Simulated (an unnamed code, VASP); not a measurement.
**CuO: VASP beside the unnamed code**

```
Cu O
1.0
     2.34200   -1.71150    0.00000
     2.34200    1.71150    0.00000
    -0.85006    0.00000    5.05807
Cu O
2 2
Direct
  0.00000 0.50000 0.00000
  0.50000 0.00000 0.50000
  0.58160 0.41840 0.25000
  0.41840 0.58160 0.75000
```

Alike in both runs: task single point; functional PBE; k mesh 8 × 8 × 5; occupations gaussian, width 0.02 eV; no spin polarisation; Hubbard terms Cu d U = 6.0 eV.

|  | VASP | unnamed code |
| --- | --- | --- |
| version | VASP 6.6.1 | unnamed code |
| potentials or method | VASP PAW PBE potentials, release 64 (Cu, O) | scalar-relativistic, plane waves, PAW |
| plane-wave cutoff (eV) | 520 | 420 |
| valence electrons in the cell | 34 | 50 |

VASP gave:

```
pressure (GPa)                                  : 1.8
largest component of the traceless stress (GPa) : 1.30
rms of the force components (eV/Å)              : 0.071
```

**Question.** Estimate the unnamed code's values.

**Answer.** Pressure (GPa): 8.8; largest component of the traceless stress (GPa): 1.65; rms of the force components (eV/Å): 0.046.

The programs project onto different local orbitals, so the same U acts differently. Atom by atom the forces differ by 0.026 eV/Å (rms over components). The two sets of potentials don't hold the same shells in valence. The unnamed code warned: «filled_band_counts_differ_across_k_points».

Caveats: the run has no spin polarisation; U without spin polarisation on a metal has little footing.

Run times:

|  | VASP | unnamed code |
| --- | --- | --- |
| wall time | not given | 3.7 s |
| run on | 1 core | 2 threads |
| processor | AMD EPYC 9R45 (Zen 5) | Arm Neoverse V2 |
| launch command | `mpirun -np 1 vasp_std > vasp.out` | `dft run input.yaml --threads 2 --pin off --max-ram 6144MiB --backend cpu --events-out ev --progress --plain --runs-dir out` |

Each time is that of a single run on a shared host, so it is rough. A time includes anything else that the run computed. The unnamed code was a development build.
